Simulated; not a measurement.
# TeO₃: what each run costs

Cell: 16 atoms, space group Pnma, a = 5.190 Å, b = 7.235 Å, c = 4.994 Å, α = 90.00°, β = 90.00°, γ = 90.00°.

All runs are DFT with the program on 1 thread of Intel Xeon 6975P-C (Granite Rapids) (x86_64; 44 cores open to the job, memory cap 2.5 GiB, no GPU), a shared host.

Problem. Rank the runs by wall time, shortest first.
A. single point, PBE, 420 eV, 5×3×5 k-points, smearing 0.02 eV
B. single point, r2SCAN, 500 eV, 5×3×5 k-points, smearing 0.02 eV
C. single point, PBE with spin–orbit coupling, 420 eV, 5×3×5 k-points, smearing 0.02 eV

Solution. A (15 s, 0.6 GiB), B (28 s, 0.98 GiB), C (2.2 min, 1.4 GiB).
